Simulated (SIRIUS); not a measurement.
# YSb (Fm-3m) in SIRIUS: convergence with smearing width

Aim: find how far smearing width must go before the results for YSb settle, at LDA. This setting moves, with any that are tied to it; all else stays.

All numbers are computed with SIRIUS 7.10.0; they aren't measurements. Logs are shortened: lines on timing, memory, paths and dates and some standing lists are left out, and cuts for length are marked. The log counts tension as positive stress, the text compression.

## (1) The structure

Symmetry: Fm-3m, No. 225, cubic system. Conventional cell: a = 6.190 Å, b = 6.190 Å, c = 6.190 Å, α = 90.00°, β = 90.00°, γ = 90.00°. Around Sb (site symmetry m-3m) lie 6 Y at 3.10 Å. Y (site symmetry m-3m) is surrounded by 6 Sb at 3.10 Å.

## (2) With smearing width 0.4 eV

Contents of sirius.json:

```json
{
  "control": {
    "processing_unit": "cpu",
    "verbosity": 2,
    "num_bands_to_print": 21,
    "print_forces": true,
    "print_stress": true
  },
  "parameters": {
    "electronic_structure_method": "pseudopotential",
    "xc_functionals": ["XC_LDA_X", "XC_LDA_C_PW"],
    "gk_cutoff": 6.4,
    "pw_cutoff": 20.0,
    "ngridk": [8, 8, 8],
    "shiftk": [0, 0, 0],
    "smearing": "cold",
    "smearing_width": 0.0146997289,
    "num_bands": 21,
    "num_mag_dims": 0,
    "num_dft_iter": 100,
    "energy_tol": 1e-08,
    "density_tol": 1e-06
  },
  "iterative_solver": {
    "type": "davidson",
    "min_tolerance": 1e-10
  },
  "mixer": {
    "type": "anderson",
    "beta": 0.7,
    "max_history": 8
  },
  "settings": {
    "tol_ne": 1e-10
  },
  "unit_cell": {
    "lattice_vectors": [
      [0.0, 5.848702355717, 5.848702355717],
      [5.848702355717, 0.0, 5.848702355717],
      [5.848702355717, 5.848702355717, 0.0]
    ],
    "atom_coordinate_units": "lattice",
    "atom_types": ["Sb", "Y"],
    "atom_files": {
      "Sb": "Sb.json",
      "Y": "Y.json"
    },
    "atoms": {
      "Sb": [
        [0.0, 0.0, 0.0]
      ],
      "Y": [
        [0.5, 0.5, 0.5]
      ]
    }
  }
}
```

Potentials or basis: GBRV 1.5 LDA (ultrasoft).

Started as:

```bash
$ upf_to_json sb_lda_v1.4.uspp.F.UPF
$ upf_to_json y_lda_v1.4.uspp.F.UPF
$ OMP_NUM_THREADS=1 sirius.scf --input=sirius.json --output=out.json --task=0
```

The program printed:

```text
[info] SIRIUS version : 7.10.0
[info] number of MPI ranks           : 1
[info] MPI grid                      : 1 1
[info] maximum number of OMP threads : 1
[fft] FFT context for density and potential
[fft] =====================================
[fft]   comm size                             : 1
[fft]   plane wave cutoff                     : 20
[fft]   grid size                             : 60 60 60   total : 216000
[fft]   grid limits                           : -29 30   -29 30   -29 30
[fft]   number of G-vectors within the cutoff : 27049
[fft]   local number of G-vectors             : 27049
[fft]   number of G-shells                    : 1405
[fft] FFT context for coarse grid
[fft] =====================================
[fft]   comm size                             : 1
[fft]   plane wave cutoff                     : 12.8
[fft]   grid size                             : 36 36 36   total : 46656
[fft]   grid limits                           : -17 18   -17 18   -17 18
[fft]   number of G-vectors within the cutoff : 7082
[fft]   local number of G-vectors             : 7082
[fft]   number of G-shells                    : 412
[unit cell] lattice vectors
[unit cell]   a1 :       0.0000000000      5.8487023557      5.8487023557
[unit cell]   a2 :       5.8487023557      0.0000000000      5.8487023557
[unit cell]   a3 :       5.8487023557      5.8487023557      0.0000000000
[unit cell] reciprocal lattice vectors
[unit cell]   b1 :      -0.5371435342      0.5371435342      0.5371435342
[unit cell]   b2 :       0.5371435342     -0.5371435342      0.5371435342
[unit cell]   b3 :       0.5371435342      0.5371435342     -0.5371435342
[unit cell] unit cell volume :       400.13685731 [a.u.^3]
[unit cell] 1/sqrt(omega)    :         0.04999145
[unit cell] MT volume        :         0.00000000 ( 0.00%)
[unit cell] IT volume        :       400.13685731 (100.00%)
[unit cell] number of atom types : 2
[unit cell] type id : 0 symbol : Sb mt_radius : 204.011092 num_atoms : 1
[unit cell] type id : 1 symbol :  Y mt_radius : 204.279446 num_atoms : 1
[unit cell] total number of atoms : 2
[unit cell] number of symmetry classes : 2
[unit cell] number of PAW atoms : 0
[unit cell] atom id  type id  class id             position                      vector_field
[unit cell] ------------------------------------------------------------------------------------------
[unit cell]      0        0        0      0.00000   0.00000   0.00000      0.00000   0.00000   0.00000
[unit cell]      1        1        1      0.50000   0.50000   0.50000      0.00000   0.00000   0.00000
[unit cell] atom id         position (Cartesian, a.u.)
[unit cell] ---------------------------------------------
[unit cell]      0       0.000000    0.000000    0.000000
[unit cell]      1       5.848702    5.848702    5.848702
[unit cell] class id : 0 atom id : 0
[unit cell] class id : 1 atom id : 1
[unit cell] minimum bond length:     5.848702
[unit cell] total number of pseudo wave-functions: 22
[sym] space group number   : 225
[sym] international symbol : Fm-3m
[... 413 lines left out ...]
[find] ewald contribution             :     -83.17973848
[find] PAW contribution               :       0.00000000
[find] smearing (-TS)                 :       0.00083951
[find] SCF correction                 :      -0.00000011
[find] Total energy                   :    -138.79583760 (Ha),    -277.59167521 (Ry)
[find] Free energy (E-TS)             :    -138.79499809 (Ha),    -277.58999619 (Ry)
[find] band gap (eV)                  :       0.00000000
[find] Efermi                         :       0.36151555
[find] iteration : 19, RMS : 3.317272791304e-09, energy difference : -6.592699719477e-10
[find] Hartree energy of density residual : 7.897411641030e-15
[find] bands are converged : true
[find] iterative solver converged : true
[find] converged after 20 SCF iterations!
[find] Charges and magnetic moments
[find] --------------------------------------------------------------------------------
[find] total charge          : 26.000000
[find] Energy
[find] --------------------------------------------------------------------------------
[find] valence_eval_sum               :     -10.02759492
[find] <rho|V^{XC}>                   :     -21.73389881
[find] <rho|E^{XC}>                   :     -35.40130520
[find] <mag|B^{XC}>                   :       0.00000000
[find] <rho|V^{H}>                    :      63.84219542
[find] one-electron contribution      :     -52.13589153 (Ha),    -104.27178305 (Ry)
[find] hartree contribution           :      31.92109771
[find] xc contribution                :     -35.40130520
[find] ewald contribution             :     -83.17973848
[find] PAW contribution               :       0.00000000
[find] smearing (-TS)                 :       0.00083951
[find] SCF correction                 :      -0.00000011
[find] Total energy                   :    -138.79583760 (Ha),    -277.59167521 (Ry)
[find] Free energy (E-TS)             :    -138.79499809 (Ha),    -277.58999619 (Ry)
[find] band gap (eV)                  :       0.00000000
[find] Efermi                         :       0.36151555
[ground_state] === stress tensor components [kbar] ===
[ground_state] === stress_kin ===
[ground_state] -13928.883176   -0.000000   -0.000000
[ground_state]    -0.000000-13928.883176    0.000000
[ground_state]    -0.000000    0.000000-13928.883176
[ground_state] === stress_har ===
[ground_state] -7823.581511   -0.000000   -0.000000
[ground_state]    -0.000000-7823.581511    0.000000
[ground_state]    -0.000000    0.000000-7823.581511
[ground_state] === stress_ewald ===
[ground_state] 20386.625484    0.000000   -0.000000
[ground_state]     0.00000020386.625484   -0.000000
[ground_state]    -0.000000   -0.00000020386.625484
[ground_state] === stress_vloc ===
[ground_state]  1998.279146    0.000000    0.000000
[ground_state]     0.000000 1998.279146   -0.000000
[ground_state]     0.000000   -0.000000 1998.279146
[ground_state] === stress_xc ===
[ground_state] -10049.284850   -0.000000    0.000000
[ground_state]    -0.000000-10049.284850    0.000000
[ground_state]     0.000000    0.000000-10049.284850
[ground_state] === stress_core ===
[ground_state] 14854.282964    0.000000   -0.000000
[ground_state]     0.00000014854.282964   -0.000000
[ground_state]    -0.000000   -0.00000014854.282964
[ground_state] === stress_nonloc ===
[ground_state] -2416.526475   -0.000000   -0.000000
[ground_state]    -0.000000-2416.526475    0.000000
[ground_state]    -0.000000    0.000000-2416.526475
[ground_state] === stress_us ===
[ground_state] -2980.972142   -0.000000    0.000000
[ground_state]    -0.000000-2980.972142    0.000000
[ground_state]     0.000000    0.000000-2980.972142
[ground_state] === stress_us_nl ===
[ground_state] -5397.498617   -0.000000   -0.000000
[ground_state]    -0.000000-5397.498617    0.000000
[ground_state]    -0.000000    0.000000-5397.498617
[ground_state] === stress_total ===
[ground_state]    39.939441   -0.000000   -0.000000
[ground_state]    -0.000000   39.939441    0.000000
[ground_state]    -0.000000    0.000000   39.939441
[ground_state] ==== total Forces in Ha/bohr =====
[ground_state] atom:    0, force:       0.0000000      0.0000000      0.0000000
[ground_state] atom:    1, force:       0.0000000      0.0000000      0.0000000
[ground_state] ==== ultrasoft contribution from Qij =====
[ground_state] atom:    0, force:       0.0000000      0.0000000      0.0000000
[ground_state] atom:    1, force:       0.0000000      0.0000000      0.0000000
[ground_state] ==== non-local contribution from Beta-projector =====
[ground_state] atom:    0, force:       0.0000000      0.0000000      0.0000000
[ground_state] atom:    1, force:       0.0000000      0.0000000      0.0000000
[ground_state] ==== contribution from local potential =====
[ground_state] atom:    0, force:       0.0000000      0.0000000      0.0000000
[ground_state] atom:    1, force:       0.0000000      0.0000000      0.0000000
[ground_state] ==== contribution from core density =====
[ground_state] atom:    0, force:       0.0000000      0.0000000      0.0000000
[ground_state] atom:    1, force:       0.0000000      0.0000000      0.0000000
[ground_state] ==== Ewald forces from ions =====
[ground_state] atom:    0, force:       0.0000000      0.0000000      0.0000000
[ground_state] atom:    1, force:       0.0000000      0.0000000      0.0000000
[~DFT_ground_state] local op. applied: 25185
[~DFT_ground_state] evp. work count: 4780.31
[~DFT_ground_state] number of iterative solver steps: 1282
```

It took 47 s on 1 thread of Arm Neoverse V1, shared host; peak memory 0.49 GiB.

What came out:

```
Free energy            : -3776.8043 eV
Pressure               : -4.0 GPa
Band gap on the k mesh : none (metal or under the smearing width)
```

## (3) With smearing width 0.3 eV

sirius.json, as its differences from that of step 2:

```diff
@@ -16,3 +16,3 @@
     "smearing": "cold",
-    "smearing_width": 0.0146997289,
+    "smearing_width": 0.0110247967,
     "num_bands": 21,
```

Potentials or basis: GBRV 1.5 LDA (ultrasoft).

Started as:

```bash
$ upf_to_json sb_lda_v1.4.uspp.F.UPF
$ upf_to_json y_lda_v1.4.uspp.F.UPF
$ OMP_NUM_THREADS=1 sirius.scf --input=sirius.json --output=out.json --task=0
```

Run time: 48 s. Hardware: 1 thread of Arm Neoverse V1, shared host; peak memory 0.49 GiB.

The run converged. Its results:

```
Free energy            : -3776.8073 eV
Pressure               : -4.0 GPa
Band gap on the k mesh : none (metal or under the smearing width)
```

## (4) With smearing width 0.2 eV

sirius.json, as its differences from that of step 3:

```diff
@@ -16,3 +16,3 @@
     "smearing": "cold",
-    "smearing_width": 0.0110247967,
+    "smearing_width": 0.0073498644,
     "num_bands": 21,
```

Started as:

```bash
$ upf_to_json sb_lda_v1.4.uspp.F.UPF
$ upf_to_json y_lda_v1.4.uspp.F.UPF
$ OMP_NUM_THREADS=1 sirius.scf --input=sirius.json --output=out.json --task=0
```

Run time: 47 s. Hardware: 1 thread of Arm Neoverse V1, shared host; peak memory 0.49 GiB.

It converged, with:

```
Free energy            : -3776.8073 eV
Pressure               : -4.0 GPa
Band gap on the k mesh : none (metal or under the smearing width)
```

## (5) With smearing width 0.136 eV

sirius.json, as its differences from that of step 4:

```diff
@@ -16,3 +16,3 @@
     "smearing": "cold",
-    "smearing_width": 0.0073498644,
+    "smearing_width": 0.0049979078,
     "num_bands": 21,
```

Started as:

```bash
$ upf_to_json sb_lda_v1.4.uspp.F.UPF
$ upf_to_json y_lda_v1.4.uspp.F.UPF
$ OMP_NUM_THREADS=1 sirius.scf --input=sirius.json --output=out.json --task=0
```

Run time: 47 s. Hardware: 1 thread of Arm Neoverse V1, shared host; peak memory 0.49 GiB.

The run converged. Its results:

```yaml
Free_energy: -3776.8072 eV
Pressure: -4.0 GPa
Band_gap_on_the_k_mesh: none (metal or under the smearing width)
```

## (6) With smearing width 0.1 eV

sirius.json, as its differences from that of step 5:

```diff
@@ -16,3 +16,3 @@
     "smearing": "cold",
-    "smearing_width": 0.0049979078,
+    "smearing_width": 0.0036749322,
     "num_bands": 21,
```

Potentials or basis: GBRV 1.5 LDA (ultrasoft).

Started as:

```bash
$ upf_to_json sb_lda_v1.4.uspp.F.UPF
$ upf_to_json y_lda_v1.4.uspp.F.UPF
$ OMP_NUM_THREADS=1 sirius.scf --input=sirius.json --output=out.json --task=0
```

Run time: 47 s. Hardware: 1 thread of Arm Neoverse V1, shared host; peak memory 0.49 GiB.

The run converged. Its results:

| Item | Value |
| --- | --- |
| Free energy | -3776.8072 eV |
| Pressure | -4.0 GPa |
| Band gap on the k mesh | none (metal or under the smearing width) |

## (7) With smearing width 0.05 eV

sirius.json, as its differences from that of step 6:

```diff
@@ -16,3 +16,3 @@
     "smearing": "cold",
-    "smearing_width": 0.0036749322,
+    "smearing_width": 0.0018374661,
     "num_bands": 21,
```

Started as:

```bash
$ upf_to_json sb_lda_v1.4.uspp.F.UPF
$ upf_to_json y_lda_v1.4.uspp.F.UPF
$ OMP_NUM_THREADS=1 sirius.scf --input=sirius.json --output=out.json --task=0
```

Run time: 47 s. Hardware: 1 thread of Arm Neoverse V1, shared host; peak memory 0.49 GiB.

Results (log left out):

* Free energy: -3776.8073 eV
* Pressure: -4.0 GPa
* Band gap on the k mesh: none (metal or under the smearing width)

## (8) With smearing width 0.025 eV

sirius.json, as its differences from that of step 7:

```diff
@@ -16,3 +16,3 @@
     "smearing": "cold",
-    "smearing_width": 0.0018374661,
+    "smearing_width": 0.0009187331,
     "num_bands": 21,
```

Started as:

```bash
$ upf_to_json sb_lda_v1.4.uspp.F.UPF
$ upf_to_json y_lda_v1.4.uspp.F.UPF
$ OMP_NUM_THREADS=1 sirius.scf --input=sirius.json --output=out.json --task=0
```

Run time: 46 s. Hardware: 1 thread of Arm Neoverse V1, shared host; peak memory 0.49 GiB.

The run converged. Its results:

```
Free energy            : -3776.8071 eV
Pressure               : -4.0 GPa
Band gap on the k mesh : none (metal or under the smearing width)
```

## (9) With smearing width 0.01 eV

sirius.json, as its differences from that of step 8:

```diff
@@ -16,3 +16,3 @@
     "smearing": "cold",
-    "smearing_width": 0.0009187331,
+    "smearing_width": 0.0003674932,
     "num_bands": 21,
```

Potentials or basis: GBRV 1.5 LDA (ultrasoft).

Started as:

```bash
$ upf_to_json sb_lda_v1.4.uspp.F.UPF
$ upf_to_json y_lda_v1.4.uspp.F.UPF
$ OMP_NUM_THREADS=1 sirius.scf --input=sirius.json --output=out.json --task=0
```

Wall time 46 s (1 thread of Arm Neoverse V1, shared host); peak memory 0.49 GiB.

Results (log left out):

| Item | Value |
| --- | --- |
| Free energy | -3776.8070 eV |
| Pressure | -4.0 GPa |
| Band gap on the k mesh | none (metal or under the smearing width) |

## (10) Summary

```
smearing width  energy less the tightest run (meV/atom)  SCF cycles  CPU time (s)  peak memory (GiB)
        0.4 eV                                     1.33          20            47               0.49
        0.3 eV                                    -0.18          20            48               0.49
        0.2 eV                                    -0.15          20            47               0.49
      0.136 eV                                    -0.11          20            47               0.49
        0.1 eV                                    -0.14          20            47               0.49
       0.05 eV                                    -0.15          20            47               0.49
      0.025 eV                                    -0.06          19            45               0.49
       0.01 eV                                     0.00          19            46               0.49
```

Against the tightest run, the energy stays within 1 meV/atom from 0.3 eV on. Narrower smearing needs a denser k mesh, so at a fixed mesh the narrowest width isn't the most accurate. The tightest run that finished is the yardstick and may itself not be fully converged.
